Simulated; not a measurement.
This Ti2O3 structure is the end of a relaxation. It was relaxed at this level from a cell as deposited in COD.

The calculation used an electronic-structure code, DFT PBE, scalar-relativistic, plane waves, PAW. Cutoff 420 eV, Γ-centred mesh, Gaussian smearing, no spin polarisation.

```
CELL_PARAMETERS angstrom
2.55017 1.47234 4.66956
-2.55017 1.47234 4.66956
0.00000 -2.94468 4.66956
ATOMIC_POSITIONS crystal
Ti 0.84523 0.84523 0.84523
Ti 0.65477 0.65477 0.65477
Ti 0.15477 0.15477 0.15477
Ti 0.34523 0.34523 0.34523
O 0.06230 0.43770 0.75000
O 0.75000 0.06230 0.43770
O 0.43770 0.75000 0.06230
O 0.93770 0.56230 0.25000
O 0.25000 0.93770 0.56230
O 0.56230 0.25000 0.93770
```

The zero of energy is the elements' standard structures at the same level (O₂ as a molecule); no fitted shifts are applied.

(1) What space group does it have?

(2) What is its formation energy per atom?

(3) Is it a metal?

Results:

(1) R-3c (No. 167), the corundum type. Conventional cell: a = 5.100 Å, c = 14.009 Å. Ti has 6 O at 2.02–2.08 Å and 1 Ti at 2.67 Å; around O lie 4 Ti at 2.02–2.08 Å.

(2) −2.89 eV/atom. Whether it is stable depends on the other phases of the system, which aren't compared here.

(3) Yes, bands cross the Fermi level on the 12×12×12 mesh.

The last run used a 12×12×12 mesh for its 10-atom cell and Gaussian smearing of 0.10 eV. In such compounds of Ti a zero gap at this level may well be an artefact, since no Hubbard U is applied. A later test with randomly moved atoms came back to the same energy, though modes that don't fit the test's cell weren't probed.

Wall times with 10 atoms in the input, where recorded: PBE single point, 21 s; PBE cell relaxation, 3.4 min. They ran on one thread of AMD EPYC 9R45 (Zen 5). Launch command: `dft run input.yaml --threads 1 --pin off --max-ram 2560MiB --backend cpu --events-out ev --progress --plain --runs-dir out`. The times give a sense of scale, and aren't a controlled comparison. The hosts were shared, so the times are rough. The program was a development build.
